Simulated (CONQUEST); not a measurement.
**CaS (Oldhamite) under changes of volume**

One of the cells (23.439 Å³/atom); the others are scaled copies at fixed shape and fractional positions:

```
CELL_PARAMETERS angstrom
4.04724 0.00000 0.00000
0.00000 4.04724 0.00000
0.00000 0.00000 5.72366
ATOMIC_POSITIONS crystal
Ca 0.00000 0.00000 0.00000
Ca 0.50000 0.50000 0.50000
S 0.00000 0.00000 0.50000
S 0.50000 0.50000 0.00000
```

* Program: CONQUEST 1.3
* Functional: PBEsol
* Potentials or basis: PseudoDojo NC PBEsol, DZP, grid of 40 × 40 × 60 points
* k mesh: 7 × 7 × 5
* Occupations: fermi-dirac, width 0.05 eV
* Spin: no spin polarisation

```tsv
volume (Å³/atom)	energy over the lowest point (meV/atom)	pressure (GPa)	gap on the mesh (eV)
21.600	5.52	2.2	2.03
22.060	0.77	1.0	2.09
22.519	0.00	-0.5	2.14
23.439	8.41	-2.1	2.24
23.898	16.57	-3.5	2.28
24.358	?	?	?
```

Question: What does the run at 24.358 Å³/atom give?

Answer: Energy over the lowest point 28.26 meV/atom; pressure -4.6 GPa; gap on the mesh 2.32 eV.

Worked out: A Birch-Murnaghan fit of order 3 (a polynomial in V^(-2/3)) to the other rows has its minimum at 22.38 Å³/atom with B0 = V·E''(V) = 61 GPa and B' = 6.5. It gives 26.90 meV/atom at 24.358 Å³/atom, against the run's 28.26, and -dE/dV = -3.9 GPa, against -4.6. A straight line through the other rows of the gap, of slope 2.47 eV per unit of ln V, extrapolates to 2.33 eV, against the run's 2.32.

Energies are extrapolated to zero smearing.

Caveats: an odd mesh through Γ misses points on the zone boundary, where band edges often lie; the basis of atomic orbitals isn't converged, which shifts pressures, moduli and gaps; the run breaks the cell's symmetry a little.

Run times: 6 timed runs behind this (PBEsol equation of state) took 36 to 49 s of wall time each (median 41 s), on one thread of AMD EPYC 9R45 (Zen 5). Launch command: `OMP_NUM_THREADS=1 Conquest`. The hosts were shared, so the times are rough.
